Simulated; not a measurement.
In2Au: the effect of functional

Crystal: In2Au.

```xyz
3
Lattice="0.0000 3.2510 3.2510 3.2510 0.0000 3.2510 3.2510 3.2510 0.0000" Properties=species:S:1:pos:R:3 pbc="T T T"
Au    0.0000    0.0000    0.0000
In    4.8765    4.8765    4.8765
In    1.6255    1.6255    1.6255
```

Alike in all runs:

* Program: an electronic-structure code
* Task: band structure
* Potentials or basis: built-in PAW
* k mesh: 4 × 4 × 4
* Occupations: fermi-dirac, width 0.05 eV
* Spin: no spin polarisation

```csv
functional,cutoff,pressure (GPa)
LDA,420 eV (not typed: the program's choice for these potentials),-1.2
PBEsol,420 eV (not typed: the program's choice for these potentials),?
r2SCAN,500 eV (not typed: the program's choice for these potentials),2.7
```

Q: What does the run with functional PBEsol give?

A: Pressure 1.2 GPa.

Caveats: all runs use coarse meshes; the PAW data sets come from PBE, with cores solved anew for the run's functional, which leaves a small shift of forces and pressure.

Runs at the PBE level aren't shown here.

Wall-clock times with 3 atoms in the input: PBEsol band structure, 5 s; LDA band structure, 7.3 s; r2SCAN band structure, 9.8 s. They ran on 2 threads of Intel Xeon Platinum 8259CL (Skylake/Cascade Lake). This isn't a like-for-like benchmark. The hosts were shared, so the times are rough. The program was a development build.
